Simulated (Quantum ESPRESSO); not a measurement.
# KNbO3: zone-centre phonons under several settings

```
Nb K O
1.0
     3.99600    0.00000    0.00000
     0.00000    3.99600    0.00000
     0.00000    0.00000    4.06300
Nb K O
1 1 3
Direct
  0.50000 0.50000 0.50000
  0.00000 0.00000 0.01800
  0.00000 0.50000 0.54000
  0.50000 0.00000 0.54000
  0.50000 0.50000 0.04400
```

Measurements of this composition are mostly on another form, of space group No. 38.

All runs used Quantum ESPRESSO 7.5; potentials PseudoDojo 0.4.1 SR PBE standard; k mesh 4 × 4 × 4, shifted; no spin polarisation; cutoff 1143 eV; occupations smeared at first, fixed for the response.

```tsv
level	geometry	volume (Å³/atom)	pressure (GPa)	lowest optical mode without the field (cm⁻¹)	highest optical mode without the field (cm⁻¹)	sum of the Born charges (e)
PBE	relaxed cell	13.34	0.0	110i	610	0.05
PBE	given cell, atoms relaxed	12.98	2.6	120i	564	0.13
PBE+D2	relaxed cell	?	0.0	?	?	?
PBE+D3(BJ)	relaxed cell	12.96	0.0	102i	572	0.11
vdW-DF-cx	given cell, atoms relaxed	12.98	-1.6	117i	559	0.13
```

**Question.** What stands in the row left open?

**Answer.** Volume 12.88 Å³/atom; lowest optical mode without the field 97i cm⁻¹; highest optical mode without the field 563 cm⁻¹; sum of the Born charges 0.14 e.

Values marked i are imaginary: the cell is unstable against those modes at that level, or the meshes are too thin.

Caveats: some modes are imaginary; the potentials were made for another functional, which shifts forces and pressure (some runs).

For the row left open. Caveat: the mesh is thin for the dielectric tensor, Born charges and intensities, which usually come out too large; some modes are imaginary; the Born charges break their sum rule by 0.14 e, a sign of too thin a mesh.

Timing: 5 timed runs behind this needed 12 to 46 min of wall time each (median 13 min), on one thread of various Arm Neoverse and Intel Xeon processors. Of these: PBE+D2 phonon run, 12 min; PBE phonon run (2 runs), 13 to 14 min each; vdW-DF-cx phonon run, 46 min. Each time covers all that its run computed. The hosts were shared with other jobs, which can slow a run.
